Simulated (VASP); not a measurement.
# MgO: convergence, surface energy

MgO, slab, 18 atoms in the cell. R2SCAN; PAW potentials Mg, O (PBE set). VASP 6.6.1.

Wanted: surface energy, atoms not relaxed within 0.02 J/m²; face levels within 0.04 eV.

Crystal: MgO, Fm-3m; Face: (1 1 0); Starting cell: bulk cell relaxed first with the same functional.

Face levels: vacuum level at each face, counted from the middle of the gap.

The series start from vacuum (Å): 12; k spacing (1/Å): 0.35; Smearing SIGMA (eV): 0.05; Cutoff ENCUT (eV): 525; SCF threshold EDIFF (eV): 1e-6; PREC: Accurate; LREAL: .FALSE.; ALGO: Normal; atomic planes: 5. Each series keeps the choices made before it, and each single choice may use up half of a tolerance. Times cover all steps of a run.

## Vacuum (Å)

| Vacuum (Å) | Surface energy, atoms not relaxed (J/m²) | Face levels, largest deviation (eV) |
|---|---|---|
| 5 | 2.711 | 0.232 |
| 7 | 2.695 | 0.069 |
| 9 | 2.693 | 0.002 |
| 12 | 2.693 | 0.006 |
| 15 | 2.693 | 0.007 |
| 20 (reference) | 2.693 | 0.000 |

## k spacing (1/Å)

| k spacing (1/Å) | Surface energy, atoms not relaxed (J/m²) | Face levels, largest deviation (eV) |
|---|---|---|
| 0.8 | 2.708 | 0.028 |
| 0.6 | 2.696 | 0.009 |
| 0.45 | 2.694 | 0.004 |
| 0.35 | 2.693 | 0.001 |
| 0.25 | 2.693 | 0.000 |
| 0.2 (reference) | 2.693 | 0.000 |

## Smearing SIGMA (eV)

| Smearing SIGMA (eV) | Surface energy, atoms not relaxed (J/m²) | Face levels, largest deviation (eV) | Time (s) |
|---|---|---|---|
| 0.2 | 2.696 | 0.000 | 78 |
| 0.1 | 2.696 | 0.000 | 88 |
| 0.05 | 2.696 | 0.000 | 83 |
| 0.02 (reference) | 2.696 | 0.000 | 99 |

## Cutoff ENCUT (eV)

| Cutoff ENCUT (eV) | Surface energy, atoms not relaxed (J/m²) | Face levels, largest deviation (eV) | Time (s) |
|---|---|---|---|
| 320 | 2.748 | 0.017 | 73 |
| 400 | 2.701 | 0.011 | 76 |
| 460 | 2.697 | 0.010 | 81 |
| 525 | 2.696 | 0.011 | 78 |
| 600 | 2.699 | 0.010 | 88 |
| 725 (reference) | 2.699 | 0.000 | 149 |

## SCF threshold EDIFF (eV)

| SCF threshold EDIFF (eV) | Surface energy, atoms not relaxed (J/m²) | Face levels, largest deviation (eV) | Time (s) |
|---|---|---|---|
| 0.001 | 2.703 | 0.025 | 39 |
| 0.0001 | 2.701 | 0.003 | 54 |
| 1e-5 | 2.701 | 0.000 | 54 |
| 1e-6 | 2.701 | 0.000 | 76 |
| 1e-7 (reference) | 2.701 | 0.000 | 60 |

## PREC

| PREC | Surface energy, atoms not relaxed (J/m²) | Face levels, largest deviation (eV) | Time (s) |
|---|---|---|---|
| Accurate | 2.701 | 0.000 | 54 |
| Normal | 2.702 | 0.007 | 25 |

## LREAL

| LREAL | Surface energy, atoms not relaxed (J/m²) | Face levels, largest deviation (eV) | Time (s) |
|---|---|---|---|
| .FALSE. | 2.702 | 0.000 | 25 |
| Auto | 2.703 | 0.012 | 32 |

## ALGO

| ALGO | Surface energy, atoms not relaxed (J/m²) | Face levels, largest deviation (eV) | Time (s) |
|---|---|---|---|
| Normal | 2.702 | 0.000 | 25 |
| Fast | 2.702 | 0.004 | 36 |
| All | 2.703 | 0.004 | 29 |

## Atomic planes

| Atomic planes | Surface energy, atoms not relaxed (J/m²) | Face levels, largest deviation (eV) | Time (s) |
|---|---|---|---|
| 3 | 2.735 | 0.233 | 17 |
| 5 | 2.702 | 0.086 | 25 |
| 7 | 2.701 | 0.036 | 41 |
| 9 | 2.701 | 0.017 | 59 |
| 11 (reference) | 2.698 | 0.000 | 90 |

## Question

The rows run from the loosest to the tightest (no order: PREC, LREAL, ALGO). For each series: choose the loosest value from which every tighter one stays within half of the tolerance; where there is no order, keep the first row unless others stay within half of the tolerance and take at least 30 % less time, and then take the fastest.

## Answer

- vacuum (Å): 9
- k spacing (1/Å): 0.6
- Smearing SIGMA (eV): 0.2
- Cutoff ENCUT (eV): 400
- SCF threshold EDIFF (eV): 0.0001
- PREC: Normal
- LREAL: .FALSE.
- ALGO: Normal
- atomic planes: 9

Also changed on the way: k-point spacing in the plane (1/Å): from 0.35 to 0.6.

A joint check of all choices isn't shown.

## The input

INCAR.step1:
```
PREC = Normal
ENCUT = 400
EDIFF = 1E-4
ISMEAR = 0
SIGMA = 0.2
LREAL = False
LASPH = True
ALGO = Normal
NELM = 120
LWAVE = False
LCHARG = False
METAGGA = R2SCAN
LMIXTAU = True
KPAR = 4
```

INCAR.step2, as INCAR.step1 but for:
```
+ LVHAR = True
+ LVACPOTAV = True
+ LDIPOL = True
+ IDIPOL = 3
+ DIPOL = 0.5 0.5 0.5
+ AMIN = 0.01
```

KPOINTS.step1:
```
Automatic mesh
0
Gamma
  4 3 36
  0 0 0
```

KPOINTS.step2:
```
Automatic mesh
0
Gamma
  4 3 1
  0 0 0
```

POSCAR.step1:
```
MgO
1.0
    2.9646015127      0.0000000000      0.0000000000
    0.0000000000      4.1925796662      0.0000000000
    1.4823007563      2.0962898331      1.4823007563
Mg O
1 1
Direct
    0.0000000000      0.0000000000      0.0000000000
    0.0000000000      0.5000000000      0.0000000000
```

POSCAR.step2:
```
MgO
1.0
    2.9646015127      0.0000000000      0.0000000000
    0.0000000000      4.1925796662      0.0000000000
    0.0000000000      0.0000000000     20.8584060516
Mg O
9 9
Direct
    0.2500000000      0.2500000000      0.2157403585
    0.7500000000      0.7500000000      0.2868052689
    0.2500000000      0.2500000000      0.3578701793
    0.7499999999      0.7500000000      0.4289350896
    0.2499999999      0.2500000000      0.5000000000
    0.7499999999      0.7500000000      0.5710649104
    0.2499999999      0.2500000000      0.6421298207
    0.7499999999      0.7500000000      0.7131947311
    0.2499999999      0.2500000000      0.7842596415
    0.2500000000      0.7500000000      0.2157403585
    0.7500000000      0.2500000000      0.2868052689
    0.2500000000      0.7500000000      0.3578701793
    0.7499999999      0.2500000000      0.4289350896
    0.2499999999      0.7500000000      0.5000000000
    0.7499999999      0.2500000000      0.5710649104
    0.2499999999      0.7500000000      0.6421298207
    0.7499999999      0.2500000000      0.7131947311
    0.2499999999      0.7500000000      0.7842596415
```

Commands (each step's output is kept before the next begins):
```
cat potpaw_PBE.64/Mg/POTCAR potpaw_PBE.64/O/POTCAR > POTCAR
cp INCAR.step1 INCAR
cp KPOINTS.step1 KPOINTS
cp POSCAR.step1 POSCAR
mpirun -np 4 vasp_std > vasp.out
rm WAVECAR CHG
cp INCAR.step2 INCAR
cp KPOINTS.step2 KPOINTS
cp POSCAR.step2 POSCAR
mpirun -np 4 vasp_std > vasp.out
```

Limits: The face is cut as in the bulk; no reconstruction is tried; the atoms keep their starting positions, so the number serves for convergence, not as the relaxed result; band edges are those on the mesh, and even and odd meshes hold different points.

The chosen input took VASP 6.6.1 59 s on 4 cores (Intel Xeon 6975P-C (Granite Rapids)), a shared host.
